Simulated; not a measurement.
Method: DFT PBE, scalar-relativistic, plane waves, PAW. All cells share a 420 eV cutoff and Γ-centred k meshes spaced at most about 0.3 Å⁻¹ (about 0.25 or finer for metals, 2π included). No spin polarisation.

Each guess is relaxed in cell and atoms at zero pressure, on a coarse mesh first where it starts far from rest and then on a converged one. The steps can't lower the symmetry of the start, but it can rise. Energies are static (0 K, no zero-point motion).

This guess for P4Ru isn't its lowest structure:

Space group F-43m (No. 216). a = 7.930 Å, b = 7.930 Å, c = 7.930 Å, α = 90.00°, β = 90.00°, γ = 90.00°
```json
{"atom": "P", "site": "16e", "symmetry": ".3m", "x": "0.1200", "y": "0.1200", "z": "0.8800"}
{"atom": "Ru", "site": "4a", "symmetry": "-43m", "x": "0.0000", "y": "0.0000", "z": "0.0000"}
```

Question: Where does the relaxation end?

Answer: F-43m at 24.9 Å³/atom → F-43m at 28.7 Å³/atom. Conventional cell: a = 8.312 Å. Around P lie 1 Ru at 2.21 Å and 3 P at 2.27 Å; around Ru lie 4 P at 2.21 Å.

```cif
data_structure
_symmetry_space_group_name_H-M 'P 1'
_symmetry_Int_Tables_number 1
_cell_length_a 5.8773
_cell_length_b 5.8773
_cell_length_c 5.8773
_cell_angle_alpha 60.000
_cell_angle_beta 60.000
_cell_angle_gamma 60.000
_cell_volume 143.56
loop_
_atom_site_label
_atom_site_type_symbol
_atom_site_fract_x
_atom_site_fract_y
_atom_site_fract_z
_atom_site_occupancy
P1 P 0.15325 0.15325 0.15325 1
P2 P 0.54026 0.15325 0.15325 1
P3 P 0.15325 0.15325 0.54026 1
P4 P 0.15325 0.54026 0.15325 1
Ru1 Ru 0.00000 0.00000 0.00000 1
```

Question: How far does this end lie above the lowest form of P4Ru relaxed in the same way, and what is that form?

Answer: It lies 0.70 eV/atom above the lowest of the 5 forms computed, a structure that the Crystallography Open Database (COD) lists. Space group P-1 (No. 2), triclinic, a = 4.745 Å, b = 7.201 Å, c = 7.580 Å, α = 111.2°, β = 90.4°, γ = 100.4°. P on its first site is surrounded by 3 P at 2.20–2.32 Å and 1 Ru at 2.39 Å; P on its second site is surrounded by 2 P at 2.22–2.23 Å and 2 Ru at 2.40–2.42 Å; around P on its third site lie 2 P at 2.17–2.22 Å and 2 Ru at 2.33–2.38 Å; Ru on a site of symmetry -1 is surrounded by 6 P at 2.36–2.40 Å; 4 more sites not described. That form has 15.8 Å³/atom and a gap of 1.15 eV on its mesh; the guess's end has none. Counting P atoms around Ru (those within 1.25 times the shortest such distance or 1.15 times the sum of covalent radii), the guess's end has Ru 4 and the lowest form has Ru 6. The guess's end holds P–P units of three or more atoms (shortest 2.27 Å); the lowest form holds P–P nets (shortest 2.17 Å).

Kohn–Sham gaps at this level usually fall short of measured ones. Some types were kept out of the candidates beforehand, so the set may lack a known form.
